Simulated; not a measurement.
## Ionic part of the dielectric constant of RbCl at 4 GPa, mode by mode

Theory: DFT LDA, scalar-relativistic, plane waves, PAW. Cutoff 420 eV, 6×6×6 k-points (Γ-centred), fixed occupations. No spin polarisation. Phonons by linear response, acoustic sum rule imposed.

It takes space group Pm-3m (No. 221, cubic). The conventional cell has a = 3.646 Å, b = 3.646 Å, c = 3.646 Å, α = 90.00°, β = 90.00°, γ = 90.00°. Rb (site symmetry m-3m) has 8 Cl at 3.16 Å as nearest neighbours. Around Cl (site symmetry m-3m) lie 8 Rb at 3.16 Å.

The primitive cell has V = 48.48 Å³ and ε∞,xx = 3.096. Each polar mode adds Δε = (4.92064×10⁷/V)·S/ν² along x, with S its oscillator strength in e²/amu, ν in cm⁻¹ and V in Å³.

Question: From these modes, find each Δε and ε0,xx.
| ν (cm⁻¹) | S_xx (e²/amu) |
| --- | --- |
| 159.3 | 0.06102 |

Answer:
```
ν (cm⁻¹)    Δε
   159.3  2.44
```

The sum is 2.440, so ε0,xx = 5.54; the run's tensor has 5.54.

Question: Where do the longitudinal modes lie for a wave vector along x?

Answer: At 213 cm⁻¹. The Lyddane–Sachs–Teller product Π(ν_LO/ν_TO)² = 1.79 matches ε0/ε∞ = 1.79.

This CsCl-type form isn't the usual stable structure of the compound at low pressure.

Time and hardware: the LDA phonon run behind this took 13 s of wall time on one thread (processor not recorded). The program was a development build.
